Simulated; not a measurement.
**How settings move the results for ZrOs**

```
Zr Os
1.0
     3.26300    0.00000    0.00000
     0.00000    3.26300    0.00000
     0.00000    0.00000    3.26300
Zr Os
1 1
Direct
  0.50000 0.50000 0.50000
  0.00000 0.00000 0.00000
```

Atom numbers follow the list: Zr1, Os2.

The cell is COD entry 1523503, as deposited and not checked against the literature; nothing was relaxed.

Spin–orbit coupling is left out, though it moves levels of the heavy atoms by tenths of an eV or more.

The calculation used an electronic-structure code, DFT, PBE, all-electron LAPW, scalar-relativistic.

Numerical set-up: a Γ-centred 13×13×13 k mesh, Fermi–Dirac smearing of 0.03 eV, basis error target 0.25 meV/atom, no spin polarisation. One setting is then changed at a time.

| k mesh | free energy less the base's (meV/atom) | P (GPa) | cutoff chosen (eV) |
| --- | --- | --- | --- |
| 13×13×13 (base) | 0.0 | 3.86 | 271 |
| 4×4×4 | 84.6 | 4.97 | 271 |
| 6×6×6 | ? | ? | 271 |
| 10×10×10 | -6.4 | 3.61 | 271 |
| 18×18×18 | -1.9 | 3.85 | 271 |

(1) Fill in "free energy less the base's (meV/atom)" for the row "6×6×6".

(2) What belongs in the row "6×6×6", column "P (GPa)"?

## Answers

(1) 32.0.

(2) 4.06.

Timing: 5 timed runs behind this (inputs of 2 atoms) needed 5.8 to 94 s of wall time each (median 23 s), on one thread of Arm Neoverse V2 or Intel Xeon 6975P-C (Granite Rapids). Launch command: `dft run input.yaml --threads 1 --pin off --max-ram 2048MiB --backend cpu --events-out ev --progress --plain --runs-dir out`. The hosts were shared with other jobs. The program was a development build.
